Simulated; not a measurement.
CaCo2As2:

```xyz
5
Lattice="-2.0044 2.0044 5.0470 2.0044 -2.0044 5.0470 2.0044 2.0044 -5.0470" Properties=species:S:1:pos:R:3 pbc="T T T"
As    0.0000    0.0000    6.4250
As    0.0000    0.0000    3.6690
Co    2.0044    0.0000    2.5235
Co    0.0000    2.0044    2.5235
Ca    0.0000    0.0000    0.0000
```

The cell is a database's computed one.

Base run:

* Program: an electronic-structure code
* Functional: PBE
* Potentials or basis: built-in PAW
* Cutoff: 420 eV (not typed: the program's choice for these potentials)
* k mesh: 9 × 9 × 9
* Occupations: fermi-dirac, width 0.05 eV
* Spin: no spin polarisation

Its results: band gap on the k mesh none (metal or under the smearing width); pressure 2.0 GPa; largest force 0.326 eV/Å.

Task: The run is repeated on the same cell with these changes: spin from no spin polarisation to collinear spin, ferromagnetic start. What comes out?

Result: Band gap on the k mesh none (metal or under the smearing width); pressure 2.5 GPa; net moment 1.35 μB per cell; site moments As +0.01; Co +0.66; Ca +0.01 μB; largest force 0.374 eV/Å.

Cost: of two timed runs behind this (PBE single point; inputs of 5 atoms), the shorter needed 7.8 s of wall time and the longer 38 s, on 2 threads of Arm Neoverse V1. The hosts were shared, and the program was a development build.
